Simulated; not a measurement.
## CsIO3: do energies and stresses tell the same story?

The calculation used DFT r2SCAN, scalar-relativistic, plane waves, PAW.

Plane waves to 500 eV, a k mesh through Γ of 8×8×8 on the computed 5-atom cell and Gaussian smearing (0.10 eV); no spin polarisation.

Relaxed cell: Pm-3m, a = 4.498 Å, b = 4.498 Å, c = 4.498 Å, α = 90.00°, β = 90.00°, γ = 90.00°, 5 atoms in the primitive cell. Whether it is the stable form of this composition wasn't checked.

Energies at zero smearing and pressures from the stress tensor, at volumes with shape and atoms relaxed:
```tsv
V (Å³/atom)	E − E(first) (meV/atom)	P (GPa)
17.114	0.00	4.62
17.660	-11.24	2.07
18.207	-14.58	-0.03
18.753	-11.39	-1.76
19.299	-2.81	-3.17
```

Check P = −dE/dV between neighbouring volumes, and get the bulk modulus from the pressures alone.

With 1 eV/Å³ = 160.2 GPa:
```csv
middle V (Å³/atom),−ΔE/ΔV (GPa),mean P (GPa)
17.387,3.297,3.346
17.933,0.980,1.017
18.480,-0.937,-0.898
19.026,-2.515,-2.467
```

The two differ by 0.05 GPa at most. The mean of two end pressures misses the average over a step by about ΔV² P″/12, up to 0.04 GPa here; with that taken off 0.02 GPa remains. Around V = 18.207 Å³/atom, the two neighbours give B = −V ΔP/ΔV = 18.207 × 3.83 / 1.092 = 63.9 GPa, against B0 = 63.8 GPa from the Birch–Murnaghan fit of the energies.

 Spin polarisation was left out, and a magnetic state may lie lower.

Symmetry holds off the tilts and polar distortions that many cubic perovskites undergo.

Wall-clock times with 5 atoms in the input, where recorded: r2SCAN single point (5 runs), 19 to 75 s each; r2SCAN cell relaxation, 39 s. They ran on one thread (processor not recorded). Each time covers all that its run computed. The program was a development build.
